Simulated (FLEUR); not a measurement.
A run of FLEUR MaX-R8.1 (later development tree) is set up as follows.

The input inp.xml:

```xml
<?xml version="1.0" encoding="UTF-8" standalone="no"?>
<fleurInput fleurInputVersion="0.39">
   <comment>
      MoRu                                                                                                
   </comment>
   <calculationSetup>
      <cutoffs Kmax="4.43" Gmax="13.7" GmaxXC="13.7" numbands="0"/>
      <scfLoop itmax="60" minDistance="0.00001" maxIterBroyd="15" imix="Anderson" alpha="0.05" precondParam="0.0" spinf="2.0" sdNocoIR="T"/>
      <coreElectrons ctail="T" frcor="F" kcrel="0" coretail_lmax="0"/>
      <xcFunctional name="PBEs" relativisticCorrections="F"/>
      <magnetism jspins="1"/>
      <soc l_soc="F" theta="0.0" phi="0.0" spav="F"/>
      <expertModes spex="0" secvar="F"/>
      <geometryOptimization l_f="F" forcealpha="1.0" forcemix="BFGS" epsdisp="0.00001" epsforce="0.00001"/>
      <ldaU l_linMix="F" mixParam="0.05" spinf="1.0"/>
   </calculationSetup>
   <cell>
      <bzIntegration valenceElectrons="30.0" mode="hist" fermiSmearingEnergy="0.00183747">
         <kPointListSelection listName="default-1"/>
         <!-- k-points included here -->
         <xi:include xmlns:xi="http://www.w3.org/2001/XInclude" href="kpts.xml"> </xi:include>
      </bzIntegration>
      <!-- symmetry operations included here -->
      <xi:include xmlns:xi="http://www.w3.org/2001/XInclude" href="sym.xml"> </xi:include>
      <bulkLattice scale="1.0">
         <bravaisMatrix>
            <row-1>    5.3346104514673822     0.0000000000000000     0.0000000000000000</row-1>
            <row-2>   -2.6673052257336911     4.6199081702609304     0.0000000000000000</row-2>
            <row-3>    0.0000000000000000     0.0000000000000000     8.5734900127242231</row-3>
         </bravaisMatrix>
      </bulkLattice>
   </cell>
   <atomSpecies>
      <species name="Ruthenium (Ru)" element="Ru" atomicNumber="44">
         <mtSphere radius="2.21" gridPoints="807" logIncrement="0.016"/>
         <atomicCutoffs lmax="10" lnonsphr="10"/>
         <electronConfig flipSpins="F">
            <coreConfig>(1s1/2) (2s1/2) (2p1/2) (2p3/2) (3s1/2) (3p1/2) (3p3/2) (3d3/2) (3d5/2)</coreConfig>
            <valenceConfig>(4s1/2) (4p1/2) (4p3/2) (5s1/2) (4d3/2) (4d5/2)</valenceConfig>
            <stateOccupation state="(5s1/2)" spinUp="0.500000" spinDown="0.500000"/>
            <stateOccupation state="(4d3/2)" spinUp="1.400000" spinDown="1.400000"/>
            <stateOccupation state="(4d5/2)" spinUp="2.100000" spinDown="2.100000"/>
         </electronConfig>
         <energyParameters s="5" p="5" d="4" f="4"/>
         <lo type="SCLO" l="0" n="4" eDeriv="0"/>
         <lo type="SCLO" l="1" n="4" eDeriv="0"/>
         <lo type="SCLO" l="1" n="4" eDeriv="1"/>
         <lo type="SCLO" l="2" n="4" eDeriv="2"/>
         <lo type="SCLO" l="3" n="4" eDeriv="2"/>
      </species>
      <species name="Molybdenum (Mo)" element="Mo" atomicNumber="42">
         <mtSphere radius="2.21" gridPoints="807" logIncrement="0.016"/>
         <atomicCutoffs lmax="10" lnonsphr="10"/>
         <electronConfig flipSpins="F">
            <coreConfig>(1s1/2) (2s1/2) (2p1/2) (2p3/2) (3s1/2) (3p1/2) (3p3/2) (3d3/2) (3d5/2)</coreConfig>
            <valenceConfig>(4s1/2) (4p1/2) (4p3/2) (5s1/2) (4d3/2) (4d5/2)</valenceConfig>
            <stateOccupation state="(5s1/2)" spinUp="0.500000" spinDown="0.500000"/>
            <stateOccupation state="(4d3/2)" spinUp="1.000000" spinDown="1.000000"/>
            <stateOccupation state="(4d5/2)" spinUp="1.500000" spinDown="1.500000"/>
         </electronConfig>
         <energyParameters s="5" p="5" d="4" f="4"/>
         <lo type="SCLO" l="0" n="4" eDeriv="0"/>
         <lo type="SCLO" l="1" n="4" eDeriv="0"/>
         <lo type="SCLO" l="1" n="4" eDeriv="1"/>
         <lo type="SCLO" l="2" n="4" eDeriv="2"/>
         <lo type="SCLO" l="3" n="4" eDeriv="2"/>
      </species>
   </atomSpecies>
   <atomGroups>
      <atomGroup species="Ruthenium (Ru)">
         <relPos label="                   1">1.000/3.000 -1.000/3.000 1.000/2.000</relPos>
         <force calculate="T" relaxXYZ="TTT"/>
      </atomGroup>
      <atomGroup species="Molybdenum (Mo)">
         <relPos label="                   2">-1.000/3.000 1.000/3.000 .0000000000</relPos>
         <force calculate="T" relaxXYZ="TTT"/>
      </atomGroup>
   </atomGroups>
   <output dos="F" band="F" slice="F">
      <checks vchk="F" cdinf="F"/>
      <bandDOS minEnergy="-.5*Htr" maxEnergy="0.5*Htr" sigma="0.015" storeEVData="T"/>
      <vacuumDOS vacdos="F" integ="F" star="F" nstars="0" locx1="0.0" locy1="0.0" locx2="0.0" locy2="0.0" nstm="0" tworkf="0.0"/>
      <unfoldingBand unfoldBand="F" supercellX="1" supercellY="1" supercellZ="1"/>
      <plotting iplot="0" polar="F">
         <plot TwoD="T" vec1="  1.0  0.0  0.0" vec2="  0.0  1.0  0.0" vec3="  0.0  0.0  1.0" zero="  0.0  0.0  0.0" file="plot"/>
      </plotting>
      <chargeDensitySlicing numkpt="0" minEigenval="0.0" maxEigenval="0.0" nnne="0" pallst="F"/>
      <specialOutput eonly="F"/>
      <moessbauerParams electricFieldGradient="T" isomerShift="T" coreHyperfine="T" valenceHyperfine="T"/>
      <magneticCircularDichroism mcd="F" energyLo="-10.0" energyUp="0.0"/>
   </output>
  <!-- We include the file relax.xml here to enable relaxations (see documentation) -->
  <xi:include xmlns:xi="http://www.w3.org/2001/XInclude" href="relax.xml"> <xi:fallback/> </xi:include>
</fleurInput>
```

crystal.txt

```
MoRu
&input cartesian=F /
2.8229542800  0.0000000000  0.0000000000
-1.4114771400  2.4447501202  0.0000000000
0.0000000000  0.0000000000  4.5368955327
1.8897261246
1.0 1.0 1.0

2
44 0.3333333333  0.6666666667  0.5000000000
42 0.6666666666  0.3333333334  0.0000000000

&kpt div1=11 div2=11 div3=6 gamma=T /
```

Potentials or basis: all-electron, FLAPW.

Run with:

```bash
$ inpgen -f crystal.txt -profile fastHighL
$ # inp.xml edited to the form shown
$ fleur_MPI
```

Predict the band gap on the k mesh.

none (metal or under the smearing width).

Core levels (eV from the Fermi level):
```tsv
atom	levels
1 Ru	1s1/2 -21909.4, 2s1/2 -3146.6, 2p1/2 -2907.7, 2p3/2 -2776.9, 3s1/2 -550.8, 3p1/2 -458.2, 3p3/2 -436.0, 3d3/2 -271.9, 3d5/2 -267.5
2 Mo	1s1/2 -19797.3, 2s1/2 -2792.9, 2p1/2 -2569.5, 2p3/2 -2463.0, 3s1/2 -472.3, 3p1/2 -387.3, 3p3/2 -369.8, 3d3/2 -219.4, 3d5/2 -216.1
```

Cost: the PBEsol single point behind this (2 atoms in its input) took 2.3 min of wall time on one thread of Intel Xeon Platinum 8259CL (Skylake/Cascade Lake). Command: `inpgen -f crystal.txt -profile fastHighL; fleur_MPI`. The host was shared with other jobs, which can slow a run.
